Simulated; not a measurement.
BN: from supercell energies to defect levels (O interstitial)

Computed with DFT PBE+D3(BJ), scalar-relativistic, plane waves, PAW. Settings: 420 eV cutoff, 2×2×2 k-mesh, shifted by half a step, Gaussian smearing of 0.01 eV, collinear spin in charge -1 alone.

Host crystal, relaxed:

```yaml
crystal:
  lattice:
    - [1.25306, 0.72345, 3.29488]
    - [-1.25306, 0.72345, 3.29488]
    - [0.00000, -1.44691, 3.29488]
  atoms:
    - { symbol: B, position: [0.99970, 0.99970, 0.99970] }
    - { symbol: N, position: [0.33274, 0.33274, 0.33274] }
```

The O interstitial was set at (0.438, 0.500, 0.625) of the host cell, in a supercell of 32 sites (287 Å³), relaxed at fixed cell in each charge q, from a start with the atoms near it displaced at random. In charges 0, -2, -1 some atom moved by up to 1.0 Å, so the relaxed defect can differ in kind from the start: near the site, 1 N at 1.88 Å, 1 N at 1.89 Å, 1 B at 1.92 Å, 1 B at 2.02 Å, 1 N at 2.08 Å, 1 N at 2.18 Å, 1 B at 2.21 Å, 1 B at 2.22 Å became 1 B at 1.47 Å, 1 N at 1.53 Å (charge 0); 1 B at 1.44 Å, 1 B at 1.45 Å (charge -2); 1 B at 1.45 Å (charge -1). The host's Kohn–Sham gap is 4.16 eV and its static dielectric constant 5.4 (mean). For each charge: the supercell's free energy over the neutral one with q electrons exchanged at the valence band top, F(q) − F(0) + qE_v; the image-charge term; and the term that aligns the potential far from the defect with the host's.

```json
{"q": "0", "F(q) − F(0) + qE_v (eV)": "0.000", "image charge (eV)": "0.000", "alignment (eV)": "0.000"}
{"q": "-1", "F(q) − F(0) + qE_v (eV)": "1.851", "image charge (eV)": "0.606", "alignment (eV)": "-0.428"}
{"q": "-2", "F(q) − F(0) + qE_v (eV)": "3.114", "image charge (eV)": "2.423", "alignment (eV)": "-1.105"}
```

**Question.** Add the terms and find the levels between neighbouring charges, ε(q/q′) = [A(q′) − A(q)]/(q − q′), with and without the two corrections.

**Answer.** A(q): 0.000 eV for 0, 2.029 eV for -1, 4.431 eV for -2.
```
  level corrected (eV over E_v) uncorrected (eV)
 (0/-1)                     2.03              1.85
(-1/-2)                     2.40              1.26
```

As a check, a point charge in a simple cubic cell of this volume has q²αe²/(2εL) = 0.571 q² eV (e² = 14.40 eV Å, α = 2.837, L = 6.59 Å); the shape of the real cell and the anisotropy of ε can change it somewhat. The term grows as q², so it pushes donor levels down and acceptor levels up. The program doubts the alignment for q = -2, so levels beside it are uncertain by about that term.

**Question.** Which of these charges is lowest with the Fermi level at the valence band top, at mid-gap and at the conduction band bottom?

**Answer.** The line A(q) + qE_F that lies lowest gives the charge: 0 at E_F = 0.00 eV, -1 at E_F = 2.08 eV, -2 at E_F = 4.16 eV. Charges beyond those computed could lie lower near the band edges.

**Question.** The neutral defect forms at 1.68 eV with atoms taken from and returned to the elements. What are the formation energies at those three Fermi levels, and what share of sites would hold the defect at 1200 K with E_F at mid-gap, if the host still stood at that temperature?

**Answer.** E_f = E_f(0) + A(q) + qE_F = 1.68, 1.63, -2.21 eV. In the dilute limit the share is exp(−E_f/k_BT) = exp(−1.625/0.1034) = 1.5×10⁻⁷, leaving out degeneracy and vibrational entropy. A negative value marks a Fermi level that can't be reached at these chemical potentials: the defect would form first and pull it back. This is the O-rich limit; a poorer supply of O, or a competing compound of it, raises E_f. The small cell and the narrow Kohn–Sham gap leave errors of tenths of an eV or more, which change the share by orders of magnitude.

This form isn't the usual stable structure of the compound.

Wall time of the runs, where recorded: PBE+D3(BJ) single point (32 atoms), 1.3 s on 4 threads of Intel Xeon Platinum 8259CL (Skylake/Cascade Lake); PBE+D3(BJ) relaxation (3 runs, 33 atoms), 57 to 82 s each on 4 threads of Intel Xeon Platinum 8488C (Sapphire Rapids). Launch command: `dft run input.yaml --threads 4 --pin off --max-ram 10240MiB --backend cpu --events-out ev --progress --plain --runs-dir out`. Each time covers all that its run computed. The machines were shared, and the program was a development build.
